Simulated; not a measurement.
## W₁₄S₂₈N: course of a relaxation

Computed with DFT PBE, scalar-relativistic, plane waves, PAW. (420 eV cutoff, 2×2×2 k-mesh, Gaussian smearing of 0.01 eV, no spin polarisation)

What was changed: N interstitial, charge -1, atoms relaxed at the host's cell.

Spin–orbit coupling is left out, which can shift energies with elements as heavy as these.

In a supercell of 43 atoms the defect feels its periodic images.

Spin polarisation was left out.

Command:

```bash
dft run input.yaml --threads 4 --pin off --max-ram 10240MiB --backend cpu --events-out ev --progress --plain --runs-dir out
```

Input:

```yaml
crystal:
  lattice:
    - [6.3755503444, 5.5213885614, 0.0]
    - [1.5938875861, -8.2820828421, 0.0]
    - [0.0, 0.0, -14.871280503]
  atoms:
    - { symbol: W, position: [0.3333333333, 0.6666666667, 0.7486343789] }
    - { symbol: W, position: [0.1903309615, 0.2379141245, 0.7486083941] }
    - { symbol: W, position: [0.047583163, 0.8096690385, 0.7486083941] }
    - { symbol: W, position: [0.6188905703, 0.5236211058, 0.7484278507] }
    - { symbol: W, position: [0.4763788942, 0.0952694645, 0.7484278507] }
    - { symbol: W, position: [0.9047305355, 0.3811094297, 0.7484278507] }
    - { symbol: W, position: [0.7620858755, 0.952416837, 0.7486083941] }
    - { symbol: W, position: [0.5236211058, 0.9047305355, 0.2515721493] }
    - { symbol: W, position: [0.3811094297, 0.4763788942, 0.2515721493] }
    - { symbol: W, position: [0.2379141245, 0.047583163, 0.2513916059] }
    - { symbol: W, position: [0.8096690385, 0.7620858755, 0.2513916059] }
    - { symbol: W, position: [0.6666666667, 0.3333333333, 0.2513656211] }
    - { symbol: W, position: [0.0952694645, 0.6188905703, 0.2515721493] }
    - { symbol: W, position: [0.952416837, 0.1903309615, 0.2513916059] }
    - { symbol: S, position: [0.3333333333, 0.6666666667, 0.3572633539] }
    - { symbol: S, position: [0.1904661353, 0.2380730443, 0.3571620345] }
    - { symbol: S, position: [0.047606909, 0.8095338647, 0.3571620345] }
    - { symbol: S, position: [0.6190968642, 0.5237552461, 0.3570859114] }
    - { symbol: S, position: [0.4762447539, 0.0953416181, 0.3570859114] }
    - { symbol: S, position: [0.9046583819, 0.3809031358, 0.3570859114] }
    - { symbol: S, position: [0.7619269557, 0.952393091, 0.3571620345] }
    - { symbol: S, position: [0.5237318616, 0.9048403903, 0.8542413524] }
    - { symbol: S, position: [0.3811085287, 0.4762681384, 0.8542413524] }
    - { symbol: S, position: [0.2371381465, 0.0474356343, 0.8541660394] }
    - { symbol: S, position: [0.8102974879, 0.7628618535, 0.8541660394] }
    - { symbol: S, position: [0.6666666667, 0.3333333333, 0.8541355436] }
    - { symbol: S, position: [0.0951596097, 0.6188914713, 0.8542413524] }
    - { symbol: S, position: [0.9525643657, 0.1897025121, 0.8541660394] }
    - { symbol: S, position: [0.3333333333, 0.6666666667, 0.1458644564] }
    - { symbol: S, position: [0.1897025121, 0.2371381465, 0.1458339606] }
    - { symbol: S, position: [0.0474356343, 0.8102974879, 0.1458339606] }
    - { symbol: S, position: [0.6188914713, 0.5237318616, 0.1457586476] }
    - { symbol: S, position: [0.4762681384, 0.0951596097, 0.1457586476] }
    - { symbol: S, position: [0.9048403903, 0.3811085287, 0.1457586476] }
    - { symbol: S, position: [0.7628618535, 0.9525643657, 0.1458339606] }
    - { symbol: S, position: [0.5237552461, 0.9046583819, 0.6429140886] }
    - { symbol: S, position: [0.3809031358, 0.4762447539, 0.6429140886] }
    - { symbol: S, position: [0.2380730443, 0.047606909, 0.6428379655] }
    - { symbol: S, position: [0.8095338647, 0.7619269557, 0.6428379655] }
    - { symbol: S, position: [0.6666666667, 0.3333333333, 0.6427366461] }
    - { symbol: S, position: [0.0953416181, 0.6190968642, 0.6429140886] }
    - { symbol: S, position: [0.952393091, 0.1904661353, 0.6428379655] }
    - { symbol: "N", position: [0.0, 0.0, 0.0] }
  host:
    lattice:
      - [3.1877751722, 0.0, 0.0]
      - [-1.5938875861, 2.7606942807, 0.0]
      - [0.0, 0.0, 14.871280503]
    atoms:
      - { symbol: W, position: [0.3333333333, 0.6666666667, 0.25] }
      - { symbol: W, position: [0.6666666667, 0.3333333333, 0.75] }
      - { symbol: S, position: [0.3333333333, 0.6666666667, 0.6443541218] }
      - { symbol: S, position: [0.6666666667, 0.3333333333, 0.1443541218] }
      - { symbol: S, position: [0.3333333333, 0.6666666667, 0.8556458782] }
      - { symbol: S, position: [0.6666666667, 0.3333333333, 0.3556458782] }
total_charge: -1
basis:
  ecutwfc: 420
  xc_grid: 2
kpoints:
  mp_grid: { grid: [2, 2, 2], shift: [0.0, 0.0, 0.0] }
hamiltonian:
  xc: pbe
scf:
  occupations: { method: gaussian, width: 0.01 }
output:
  forces: true
  stress: false
  eigenvalues: true
  charged_corrections:
    defect_position: [0.0, 0.0, 0.0]
    epsilon: [[11.6517, 0.0, 0.0], [0.0, 11.6517, 0.0], [0.0, 0.0, 3.2466]]
  write_density: true
  write_potential: true
  elf: true
  volumetric_format: npy
relax:
  adjacent_minimum: "off"
  f_tol: 0.025
  max_steps: 45
```

F is the free energy.

Steps:

```
step F − F(1) (eV) largest force component (eV/Å)
   1         0.0000                           0.330
   2        -0.1234                           0.258
   3        -0.2352                           0.156
   4        -0.2482                           0.010
   5        -0.2482                           0.010
```

Relaxed structure:

```yaml
crystal:
  lattice:
    - [6.37555, 5.52139, 0.00000]
    - [1.59389, -8.28208, 0.00000]
    - [0.00000, 0.00000, -14.87128]
  atoms:
    - { symbol: W, position: [0.33333, 0.66667, 0.77273] }
    - { symbol: W, position: [0.18941, 0.23669, 0.77277] }
    - { symbol: W, position: [0.04728, 0.81059, 0.77277] }
    - { symbol: W, position: [0.62035, 0.52509, 0.77245] }
    - { symbol: W, position: [0.47491, 0.09526, 0.77245] }
    - { symbol: W, position: [0.90474, 0.37965, 0.77245] }
    - { symbol: W, position: [0.76331, 0.95272, 0.77277] }
    - { symbol: W, position: [0.52509, 0.90474, 0.22755] }
    - { symbol: W, position: [0.37965, 0.47491, 0.22755] }
    - { symbol: W, position: [0.23669, 0.04728, 0.22723] }
    - { symbol: W, position: [0.81059, 0.76331, 0.22723] }
    - { symbol: W, position: [0.66667, 0.33333, 0.22727] }
    - { symbol: W, position: [0.09526, 0.62035, 0.22755] }
    - { symbol: W, position: [0.95272, 0.18941, 0.22723] }
    - { symbol: S, position: [0.33333, 0.66667, 0.33277] }
    - { symbol: S, position: [0.19016, 0.23757, 0.33328] }
    - { symbol: S, position: [0.04742, 0.80984, 0.33328] }
    - { symbol: S, position: [0.61860, 0.52363, 0.33280] }
    - { symbol: S, position: [0.47637, 0.09497, 0.33280] }
    - { symbol: S, position: [0.90503, 0.38140, 0.33280] }
    - { symbol: S, position: [0.76243, 0.95258, 0.33328] }
    - { symbol: S, position: [0.52351, 0.90524, 0.87822] }
    - { symbol: S, position: [0.38173, 0.47649, 0.87822] }
    - { symbol: S, position: [0.23165, 0.04626, 0.88018] }
    - { symbol: S, position: [0.81461, 0.76835, 0.88018] }
    - { symbol: S, position: [0.66667, 0.33333, 0.87800] }
    - { symbol: S, position: [0.09476, 0.61827, 0.87822] }
    - { symbol: S, position: [0.95374, 0.18539, 0.88018] }
    - { symbol: S, position: [0.33333, 0.66667, 0.12200] }
    - { symbol: S, position: [0.18539, 0.23165, 0.11982] }
    - { symbol: S, position: [0.04626, 0.81461, 0.11982] }
    - { symbol: S, position: [0.61827, 0.52351, 0.12178] }
    - { symbol: S, position: [0.47649, 0.09476, 0.12178] }
    - { symbol: S, position: [0.90524, 0.38173, 0.12178] }
    - { symbol: S, position: [0.76835, 0.95374, 0.11982] }
    - { symbol: S, position: [0.52363, 0.90503, 0.66720] }
    - { symbol: S, position: [0.38140, 0.47637, 0.66720] }
    - { symbol: S, position: [0.23757, 0.04742, 0.66672] }
    - { symbol: S, position: [0.80984, 0.76243, 0.66672] }
    - { symbol: S, position: [0.66667, 0.33333, 0.66723] }
    - { symbol: S, position: [0.09497, 0.61860, 0.66720] }
    - { symbol: S, position: [0.95258, 0.19016, 0.66672] }
    - { symbol: N, position: [0.00000, 0.00000, 0.00000] }
```

The run converged. The run took 2.7 min on 4 threads of Intel(R) Xeon(R) Platinum 8259CL CPU @ 2.50GHz (Skylake/Cascade Lake), on a shared host, peak memory 3.9 GiB.